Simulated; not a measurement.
## ThB6, space group Pm-3m: a relaxation of the ions, step by step

With the program's Python interface.

Typed at the interpreter:
```pycon
>>> from pathlib import Path
>>> import json
>>> import dft as az
>>> from ase import Atoms
>>> from ase.data import atomic_numbers
>>> from ase.io import write
>>> import numpy as np
>>> from pymatgen.core import Lattice, Structure
>>> from pymatgen.io.ase import AseAtomsAdaptor
>>> import spglib
>>> FILLING = "Marzari-Vanderbilt"
>>> WIDTH_EV = 0.05
>>> FMAX = 0.03
>>> pmg_structure = Structure(
...     Lattice([(4.0931, 0.0, 0.0), (0.0, 4.0931, 0.0), (0.0, 0.0, 4.0931)]),
...     ["Th", "B", "B", "B", "B", "B", "B"],
...     [
...         (0.0, 0.0, 0.0),
...         (0.197, 0.5, 0.5),
...         (0.5, 0.197, 0.5),
...         (0.803, 0.5, 0.5),
...         (0.5, 0.803, 0.5),
...         (0.5, 0.5, 0.197),
...         (0.5, 0.5, 0.803),
...     ],
... )
>>> system = az.Crystal.from_ase(AseAtomsAdaptor.get_atoms(pmg_structure))
>>> # push one atom off its site
>>> job = (
...     system.move(1, to=(0.197, 0.5, 0.512216)).calculation()
...     .kpoints(4)
...     .functional(az.Functional.LDA)
...     .occupations(FILLING, width=WIDTH_EV)
...     .relax(force_tolerance=FMAX)
...     .density()
...     .electron_localization_function()
...     .output_files(volumetric_format="npy")
... )
>>> result = job.run(threads=1, events_out="events.ndjson")
DeckWarning: basis.ecutwfc = 420 eV, auto-derived from the records' recommended cutoffs: set by Th (normal level)
>>> with open("events.ndjson") as stream:
...     events = [json.loads(line) for line in stream]
...
>>> steps = [e["data"] for e in events if e["event"] == "relax_step"]
>>> summary = result.report
>>> summary["n_electrons"]
30.0
>>> summary["kpoints_frac"][:4]
[[0.0, 0.0, 0.0], [0.0, 0.0, 0.25], [0.0, 0.0, -0.5], [0.0, 0.25, 0.0]]
>>> print("step   energy (eV)     max comp. (eV/A)  SCF")
step   energy (eV)     max comp. (eV/A)  SCF
>>> for s in steps:
...     print(f"{s['step']:4d} {s['lagrangian_ev']:15.5f} {s['allowed_force_max_ev_ang']:12.4f} {s['n_scf']:5d}")
...
   1    -13774.54251       0.5777     4
   2    -13774.54818       0.2967     4
   3    -13774.55792       0.1146     4
   4    -13774.55900       0.0029     4
   5    -13774.55900       0.0029     2
>>> first, last = steps[0], steps[-1]
>>> symbols = [site.symbol for site in result.lattice.sites]
>>> print(f"energy gained {first['lagrangian_ev'] - last['lagrangian_ev']:.4f} eV in {len(steps) - 1} steps")
energy gained 0.0165 eV in 4 steps
>>> relaxed = Atoms(symbols, positions=[site.position_ang for site in result.lattice.sites], cell=result.lattice.cell_ang, pbc=True)
>>> write("relaxed.extxyz", relaxed, format="extxyz")
>>> fractions = [site.position_frac for site in result.lattice.sites]
>>> numbers = [atomic_numbers[s] for s in symbols]
>>> for tolerance in (1e-3, 1e-2, 1e-1):
...     print(f"space group at {tolerance} A:", spglib.get_spacegroup((result.lattice.cell_ang, fractions, numbers), symprec=tolerance))
...
space group at 0.001 A: Pm-3m (221)
space group at 0.01 A: Pm-3m (221)
space group at 0.1 A: Pm-3m (221)
>>> print("%-22s %14.5f eV" % ("F = E - TS", summary["free_energy_ev"]))
F = E - TS               -13774.55900 eV
>>> print("%-22s %14.5f eV" % ("E", summary["internal_energy_ev"]))
E                        -13774.55584 eV
>>> print("%-22s %14.5f eV" % ("Harris-Foulkes", summary["harris_foulkes_ev"]))
Harris-Foulkes           -13774.55900 eV
>>> print("%-22s %14.5f eV" % ("Fermi level", summary["fermi_energy_ev"]))
Fermi level                  14.41680 eV
>>> # ELF is 0.5 in a uniform gas and nears 1 where pairs localise
>>> folder = Path(result.write_results("elf"))
>>> elf = np.load(folder / "elf.npy")
>>> peak = np.unravel_index(elf.argmax(), elf.shape)
>>> print(f"largest ELF {elf.max():.3f} at grid fractions", np.round(np.array(peak) / elf.shape, 3))
largest ELF 0.941 at grid fractions [0.  0.5 0.5]
>>> for level in (0.2, 0.5, 0.7, 0.8, 0.9):
...     print(f"share of the cell with ELF over {level}: {np.mean(elf > level):.3f}")
...
share of the cell with ELF over 0.2: 0.751
share of the cell with ELF over 0.5: 0.429
share of the cell with ELF over 0.7: 0.166
share of the cell with ELF over 0.8: 0.046
share of the cell with ELF over 0.9: 0.005
```

It writes `relaxed.extxyz`:
```text
7
Lattice="4.0931 0.0 0.0 0.0 4.0931 0.0 0.0 0.0 4.0931" Properties=species:S:1:pos:R:3 pbc="T T T"
Th      -0.00004613       0.00000000       0.00713626
B        0.80954302       2.04655000       2.05372968
B        2.04654162       0.80947610       2.05374098
B        3.28355431       2.04655000       2.05370296
B        2.04654162       3.28362390       2.05374098
B        2.04677853       2.04655000       0.81658200
B        2.04638702       2.04655000       3.29066845
```

Caveats:
- Total energies depend on the potentials; only differences at equal settings carry meaning. A total without «per atom» is that of the cell as typed.
- For a metal this k-point mesh is coarse: on a finer one energies can move by several to tens of meV an atom and pressures by half a GPa or more, differences at one mesh by less.
- The zero of the levels is a convention of the potentials, so an absolute Fermi energy is no work function.
- Energies along a relaxation are free energies. A last row that repeats the one before re-solves the same geometry more tightly.
- Spin-orbit coupling, which matters for elements this heavy, is left out.
- Densities and potentials on the grid are those of the valence electrons, and inside the cores they hang on the potentials used.
- The starting cell is as deposited in a crystallographic database; the results hold for this polymorph, which needn't be the stable one.
- Warnings are shown shortened and without file and line.
- Hardware and time: 15 s on 1 thread of Arm Neoverse V1, with other jobs on the host, peak memory 0.46 GiB.

(Lines on the test bed's own set-up are left out of the output.)
